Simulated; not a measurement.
Bulk crystal (Hf3N2) after relaxation:

```
Hf N
1.0
     1.61276    0.93113    7.79565
    -1.61276    0.93113    7.79565
     0.00000   -1.86226    7.79565
Hf N
3 2
Direct
  0.77929 0.77929 0.77929
  0.22071 0.22071 0.22071
  0.00000 0.00000 0.00000
  0.61149 0.61149 0.61149
  0.38851 0.38851 0.38851
```

Miller indices refer to the conventional cell of R-3m (No. 166), a = 3.226 Å, b = 3.226 Å, c = 23.387 Å, α = 90.00°, β = 90.00°, γ = 120.00°.

The (001) slab of 10 planes, 13.1 Å thick with 15 Å of vacuum as cut; outer planes Hf (top) and Hf (bottom).

These are results of DFT PBE, scalar-relativistic, plane waves, PAW, not measurements. Plane waves to 420 eV, a k mesh through Γ of 12×12×1 on the computed 10-atom cell and Gaussian smearing (0.10 eV); no spin polarisation. The cell repeats along c with a dipole correction in the vacuum.

With the atoms at the bulk's places:

```
Surface energy (mean of both faces) : 2.42 J/m²
Work function                       : 4.49 eV
```

Task: What changes when all atoms relax within this surface cell and its symmetry?

Result: The energy falls by 0.029 J/m² a face, and the largest move is 0.03 Å.

```
Surface energy (mean of both faces) : 2.39 J/m²
Work function                       : 4.52 eV
```

| plane (bottom to top) | atoms | spacing to next, bulk (Å) | relaxed (Å) | change (%) |
| --- | --- | --- | --- | --- |
| 1 | Hf | 1.343 | 1.311 | -2.4 |
| 2 | N | 1.290 | 1.268 | -1.7 |
| 3 | Hf | 1.290 | 1.308 | +1.4 |
| 4 | N | 1.343 | 1.366 | +1.7 |
| 5 | Hf | 2.528 | 2.498 | -1.2 |
| 6 | Hf | 1.343 | 1.366 | +1.7 |
| 7 | N | 1.290 | 1.308 | +1.4 |
| 8 | Hf | 1.290 | 1.268 | -1.7 |
| 9 | N | 1.343 | 1.311 | -2.4 |
| 10 | Hf |  |  |  |

Spin-orbit coupling is left out, which matters for the bands of heavy elements.

Wall-clock times, where recorded: PBE single point (2 runs, 5 to 10 atoms), 13 to 44 s each on one thread; PBE cell relaxation (5 atoms), 2.3 min on 2 threads; PBE relaxation (10 atoms), 4.3 min on one thread. They ran on various AMD EPYC and Intel Xeon processors. Launch command of the longest: `dft run input.yaml --threads 1 --pin off --max-ram 2560MiB --backend cpu --events-out ev --progress --plain --runs-dir out`. The times give a sense of scale, and aren't a controlled comparison. The hosts were shared, so the times are rough. The program was a development build.
